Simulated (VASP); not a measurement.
**HfS under changes of volume**

One of the cells (17.357 Å³/atom); the others are scaled copies at fixed shape and fractional positions:

```
CELL_PARAMETERS angstrom
3.40762 0.00000 0.00000
-1.70381 2.95108 0.00000
0.00000 0.00000 3.45195
ATOMIC_POSITIONS crystal
Hf 0.00000 0.00000 0.00000
S 0.66667 0.33333 0.50000
```

The cell comes from a database or a generator and needn't be the stable form of this composition.

| Item | Value |
| --- | --- |
| Program | VASP 6.6.1 |
| Functional | PBE |
| Potentials or basis | VASP PAW PBE potentials, release 64 (Hf_pv, S) |
| Cutoff | 520 eV |
| k mesh | 9 × 9 × 8 |
| Occupations | fermi-dirac, width 0.05 eV |
| Spin | no spin polarisation |

```csv
volume (Å³/atom),energy over the lowest point (meV/atom),pressure (GPa)
15.995,44.51,12.9
16.336,21.49,8.7
16.676,?,?
17.357,0.00,-1.5
17.697,6.11,-4.3
18.037,17.75,-6.7
```

**Question.** What does the run at 16.676 Å³/atom give?

**Answer.** Energy over the lowest point 6.95 meV/atom; pressure 4.9 GPa.

Worked out: A Birch-Murnaghan fit of order 3 (a polynomial in V^(-2/3)) to the other rows has its minimum at 17.19 Å³/atom with B0 = V·E''(V) = 154 GPa and B' = 4.3 at fixed shape and positions, which overstates the stiffness. It gives 6.98 meV/atom at 16.676 Å³/atom, against the run's 6.95, and -dE/dV = 5.0 GPa, against 4.9.

Energies are extrapolated to zero smearing.

Time and hardware: 6 timed runs behind this (PBE equation of state; inputs of 2 atoms) took 17 to 22 s of wall time each (median 21 s), on one MPI rank of AMD EPYC 9R45 (Zen 5). Launch command: `mpirun -np 1 vasp_std > vasp.out`. The hosts were shared, so the times are rough.
